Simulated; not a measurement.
**Where the states of TlBr lie**

```cif
data_structure
_symmetry_space_group_name_H-M 'P 1'
_symmetry_Int_Tables_number 1
_cell_length_a 4.7264
_cell_length_b 4.7264
_cell_length_c 4.7264
_cell_angle_alpha 60.000
_cell_angle_beta 60.000
_cell_angle_gamma 60.000
_cell_volume 74.66
loop_
_atom_site_label
_atom_site_type_symbol
_atom_site_fract_x
_atom_site_fract_y
_atom_site_fract_z
_atom_site_occupancy
Tl1 Tl 0.00000 0.00000 0.00000 1
Br1 Br 0.50000 0.50000 0.50000 1
```

The runs use the primitive cell with vectors (0.000, 3.342, 3.342), (3.342, 0.000, 3.342), (3.342, 3.342, 0.000) Å, to which the k mesh refers.

Structure from Materials Project entry mp-568560 (possibly hypothetical), not relaxed further.

No spin–orbit coupling, which matters for the heavy atoms here.

The calculation used DFT, r2SCAN, all-electron LAPW, scalar-relativistic.

Sampling and basis: a Γ-centred 6×6×6 k mesh, Fermi–Dirac smearing of 0.02 eV, basis error target 1 meV/atom, no spin polarisation.

States per eV and cell, averaged over 0.6 eV, from -5.1 to 5.5 eV, with energies (bin centres) from the valence-band top; empty bins are left out. The partial columns, the largest 4 alone, are projections on Löwdin-orthogonalised atomic shells (those that the program's projection atoms carry: the occupied ones and, for some elements, an empty d or f shell; other empty shells have no column), summed over atoms of an element. Weights on diffuse s and p shells depend on that basis and aren't pure angular character.

| E (eV) | total | Br 4p | Tl 6p | Tl 6s | Br 4s |
| --- | --- | --- | --- | --- | --- |
| -4.9 | 1.96 | 0.54 | 0.06 | 1.33 | 0.02 |
| -4.3 | 1.36 | 0.28 | 0.05 | 1.01 | 0.02 |
| -3.7 | 0.01 | 0.00 | 0.00 | 0.01 | 0.00 |
| -3.1 | 0.02 | 0.02 | 0.01 | 0.00 | 0.00 |
| -2.5 | 1.53 | 1.19 | 0.31 | 0.02 | 0.00 |
| -1.9 | 4.81 | 4.27 | 0.45 | 0.05 | 0.01 |
| -1.3 | 1.32 | 1.05 | 0.08 | 0.18 | 0.00 |
| -0.7 | 2.12 | 1.46 | 0.09 | 0.55 | 0.01 |
| -0.1 | 0.20 | 0.13 | 0.01 | 0.06 | 0.00 |
| 2.9 | 0.19 | 0.01 | 0.16 | 0.00 | 0.02 |
| 3.5 | 1.14 | 0.07 | 0.92 | 0.03 | 0.09 |
| 4.1 | 1.25 | 0.10 | 1.00 | 0.03 | 0.07 |
| 4.7 | 1.23 | 0.10 | 1.05 | 0.01 | 0.02 |
| 5.3 | 4.38 | 0.51 | 3.61 | 0.01 | 0.00 |

(1) Which of the resolved shells contributes most in the top eV of the valence band?

## Answers

(1) Br 4p, with 68 % of all states there; Tl 6s follows with 26 %.

Cost: the run behind this (2 atoms in its input) needed 20 s (wall time) on one thread (processor not recorded). The program was a development build.
